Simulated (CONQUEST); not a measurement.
TiRh under changes of volume

One of the cells (15.116 Å³/atom); the others are scaled copies at fixed shape and fractional positions:

```xyz
2
Lattice="3.1152 0.0000 0.0000 0.0000 3.1152 0.0000 0.0000 0.0000 3.1152" Properties=species:S:1:pos:R:3 pbc="T T T"
Rh    0.0000    0.0000    0.0000
Ti    1.5576    1.5576    1.5576
```

The cell comes from a database or a generator and needn't be the stable form of this composition.

- Program: CONQUEST 1.3
- Functional: PBEsol
- Potentials or basis: PseudoDojo NC PBEsol, DZP, grid of 36 × 36 × 36 points
- k mesh: 9 × 9 × 9
- Occupations: fermi-dirac, width 0.05 eV
- Spin: no spin polarisation

```tsv
volume (Å³/atom)	energy over the lowest point (meV/atom)	pressure (GPa)
14.209	7.48	6.1
14.511	0.00	1.5
14.813	1.74	-2.7
15.116	10.17	-6.4
15.418	?	?
15.720	47.51	-12.7
16.023	74.39	-15.7
```

**Question.** What does the run at 15.418 Å³/atom give?

**Answer.** Energy over the lowest point 26.14 meV/atom; pressure -10.0 GPa.

Worked out: A Birch-Murnaghan fit of order 3 (a polynomial in V^(-2/3)) to the other rows has its minimum at 14.61 Å³/atom with B0 = V·E''(V) = 210 GPa and B' = 4.8. It gives 25.93 meV/atom at 15.418 Å³/atom, against the run's 26.14, and -dE/dV = -9.9 GPa, against -10.0.

Energies are extrapolated to zero smearing.

Caveats: the basis of atomic orbitals isn't converged, which shifts pressures, moduli and gaps.

Time and hardware: 7 timed runs behind this (PBEsol equation of state) needed 98 s to 1.8 min of wall time each (median 1.7 min), on one thread of Intel Xeon 6975P-C (Granite Rapids). Launch command: `OMP_NUM_THREADS=1 Conquest`. The hosts were shared with other jobs, which can slow a run.
